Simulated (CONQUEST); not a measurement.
Runs of CONQUEST 1.3 on BeS. Symmetry: F-43m, No. 216, cubic system. Conventional cell: a = 4.850 Å, b = 4.850 Å, c = 4.850 Å, α = 90.00°, β = 90.00°, γ = 90.00°. S (site symmetry -43m) has 4 Be at 2.10 Å as nearest neighbours. Around Be (site symmetry -43m) lie 4 S at 2.10 Å. 

| task | level | potentials or basis | spin | cell | k mesh | smearing | other keys | gap on the mesh (eV) | pressure (GPa) | moment (μB) |
| --- | --- | --- | --- | --- | --- | --- | --- | --- | --- | --- |
| density of states | LDA | PseudoDojo NC LDA, SZ, grid cutoff 60 Ha | off | as given | 8 × 8 × 6 | fermi-dirac 0.1 eV | SC.MaxPulay = 2; General.PartitionMethod = Hilbert | 5.12 | - | - |
| single point | PBE | PseudoDojo NC PBE, DZP, grid cutoff 120 Ha | off | as given | 8 × 8 × 6 | fermi-dirac 0.05 eV | - | 3.14 | (b) | - |
| single point | AM05 | PseudoDojo NC PBEsol, DZP, grid cutoff 100 Ha | collinear, ferrimagnetic start | volume scaled by 1.04 | 8 × 8 × 6 | fermi-dirac 0.05 eV | SC.WaveDependentMetric = T | 3.13 | (a) | 0.00 |
| band structure | AM05 | PseudoDojo NC PBEsol, DZP, grid cutoff 100 Ha | collinear, ferrimagnetic start | volume scaled by 1.04 | 8 × 8 × 6 | fermi-dirac 0.05 eV | SC.WaveDependentMetric = T | - | - | 0.00 |
| density of states | LDA-PZ | PseudoDojo NC LDA, DZP, grid cutoff 80 Ha | off | atoms moved at random, drawn with an rms of 0.1 Å | 7 × 7 × 5 | fermi-dirac 0.05 eV | General.NeutralAtom = F; SC.WaveDependentMetric = T | 2.66 | - | - |
| single point | LDA | PseudoDojo NC LDA, DZP, grid cutoff 120 Ha | off | as given | 8 × 8 × 6 | fermi-dirac 0.003 eV | General.PartitionMethod = Hilbert; IO.Iprint = 1; SC.AbsResidual = T | 3.00 | -2.1 | - |
| single point | PBE | PseudoDojo NC PBE, DZP, grid cutoff 100 Ha | collinear, zero start | volume scaled by 1.25 | 5 × 5 × 4 | fermi-dirac 0.027 eV | - | (c) | -11.3 | 0.00 |

Question: Estimate the missing entries.

Answer: (a) -1.8; (b) 2.9; (c) 3.56.

Caveats: the basis of atomic orbitals isn't converged, which shifts pressures, moduli and gaps; the box holds several primitive cells, so bands are folded and the points are those of the box's own zone (some runs); the run breaks the cell's symmetry a little (some runs); the potentials were made for another functional, which shifts forces and pressure (some runs); an odd mesh through Γ misses points on the zone boundary, where band edges often lie (some runs); the atomic basis is small (some runs).

Time and hardware: 7 timed runs behind this needed 6.6 to 98 s of wall time each (median 29 s), on one thread of Intel Xeon Platinum 8259CL (Skylake/Cascade Lake) or Intel Xeon Platinum 8375C (Ice Lake). Of these: AM05 band structure, 9.2 s; PBE single point (2 runs), 29 to 55 s each; LDA single point, 44 s; AM05 single point, 98 s. Launch command of the longest: `Conquest`. Each time covers all that its run computed. The hosts were shared with other jobs.
